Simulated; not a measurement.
# TlBiS$_{2}$: pressure against volume, fitted

```yaml
crystal:
  lattice:
    - [2.05205, 1.18475, 7.29067]
    - [-2.05205, 1.18475, 7.29067]
    - [0.00000, -2.36950, 7.29067]
  atoms:
    - { symbol: Tl, position: [0.50000, 0.50000, 0.50000] }
    - { symbol: Bi, position: [0.00000, 0.00000, 0.00000] }
    - { symbol: S, position: [0.26240, 0.26240, 0.26240] }
    - { symbol: S, position: [0.73760, 0.73760, 0.73760] }
```

Atom numbers follow the list: Tl1, Bi2, S3, S4.

The structure is an experimental refinement, used without relaxation.

No spin–orbit coupling, which matters for the heavy atoms here.

These are results of DFT, PBEsol, all-electron LAPW, scalar-relativistic, not measurements.

Numerical set-up: a Γ-centred 8×8×8 k mesh, Fermi–Dirac smearing of 0.03 eV, basis error target 1 meV/atom, no spin polarisation.

The cell is scaled evenly. Fractional coordinates are held (clamped ions).

```
V (Å³/atom)  P (GPa)
     24.992     3.30
     26.056     0.57
     26.321    -0.03
     26.587    -0.59
     26.853    -1.13
     27.119    -1.63
     27.651    -2.56
     28.182    -3.40
```

Task: Fit a third-order Birch–Murnaghan curve to the pressures.

Result: P = (3B0/2)(y^(7/2) − y^(5/2))[1 + (3/4)(B0′ − 4)(y − 1)] with y = (V0/V)^(2/3) fits within 0.01 GPa for V0 = 26.308 Å³/atom, B0 = 57.4 GPa and B0′ = 4.39.

Task: Predict the pressure at the withheld volume, 25.524 Å³/atom.

Result: There y = 1.0204, so the fit gives 1.86 GPa; the run gave 1.86 GPa.

Time and hardware: 9 timed runs behind this (inputs of 4 atoms) took 35 s to 2 min of wall time each (median 89 s), on one thread of Arm Neoverse V2 or Intel Xeon 6975P-C (Granite Rapids). Launch command: `dft run input.yaml --threads 1 --pin off --max-ram 4096MiB --backend cpu --events-out ev --progress --plain --runs-dir out`. The hosts were shared with other jobs. The program was a development build.
